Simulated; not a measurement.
# ZrB: a trigonal deformation path

The task here is to estimate one member of a computed series from the others.

Program: an electronic-structure code. Level of theory: DFT PBEsol, scalar-relativistic, plane waves, PAW. These are calculated values, not measurements.

## The starting structure

The structure is cubic, space group Fm-3m (No. 225). The conventional cell has a = 4.650 Å, b = 4.650 Å, c = 4.650 Å, α = 90.00°, β = 90.00°, γ = 90.00°. Zr (site symmetry m-3m) is surrounded by 6 B at 2.33 Å. B (site symmetry m-3m) is surrounded by 6 Zr at 2.33 Å.

Structure file:

```xyz
2
Lattice="0.0000 2.3250 2.3250 2.3250 0.0000 2.3250 2.3250 2.3250 0.0000" Properties=species:S:1:pos:R:3 pbc="T T T"
Zr    0.0000    0.0000    0.0000
B     2.3250    2.3250    2.3250
```

The structure comes from the Crystallography Open Database.

Set-up of the first run:

input.yaml reads:

```yaml
crystal:
  lattice:
    - [0.0, 2.325, 2.325]
    - [2.325, 0.0, 2.325]
    - [2.325, 2.325, 0.0]
  atoms:
    - { symbol: Zr, position: [0.0, 0.0, 0.0] }
    - { symbol: B, position: [0.5, 0.5, 0.5] }
basis:
  ecutwfc: 420
kpoints:
  mp_grid: { grid: [6, 6, 6] }
hamiltonian:
  xc: pbesol
scf:
  occupations: { method: gaussian, width: 0.1 }
output:
  forces: true
  stress: true
  eigenvalues: true
```

Steps of the session up to this table: Probe: one point at the start; The undisturbed cell; ρ = 0.500; ρ = 2.000; Point ρ = 0.710; ρ = 1.410; ρ = 0.600; At ρ = 0.850; Point ρ = 1.200; ρ = 1.700.

One of the session's tables, all rows but one given; the rest of the session is left out.

It belongs to the step «The scan collected». The scan, with free energies counted from the undisturbed cell:

```
    ρ  ΔE (meV/atom)  pressure (GPa)
0.500          366.7            12.5
0.600          269.9            17.1
0.710          161.9            24.9
0.850           62.3            28.6
1.000            0.0            29.4
1.200              ?               ?
1.410          419.4            27.8
1.700          906.8            27.2
2.000         1259.1            23.6
```

**Question.** Estimate the row for ρ = 1.200.

Worked estimate for «ΔE (meV/atom)». A straight line through the neighbours (1.000, 0.0) and (1.410, 419.4) gives 0.0 + (419.4 − 0.0) × (1.200 − 1.000) / (1.410 − 1.000) = 204.6; a parabola fitted to 4 rows on both sides gives 154.9.

**Answer.** ΔE (meV/atom): 116.7; pressure (GPa): 28.6. In «ΔE (meV/atom)» the line misses by +87.9 and the parabola by +38.2.

Time and hardware: 10 of the runs behind this (PBEsol single point; inputs of 2 atoms) took 0.44 to 15 s of wall time each (median 9.2 s), on 1 to 4 threads of AMD EPYC 7R43 (Zen 3) or Arm Neoverse V2. Launch command of the longest: `dft run input.yaml --threads 1 --pin off --max-ram 2560MiB --backend cpu --events-out ev --progress --plain --runs-dir out`. The hosts were shared, and the program was a development build.
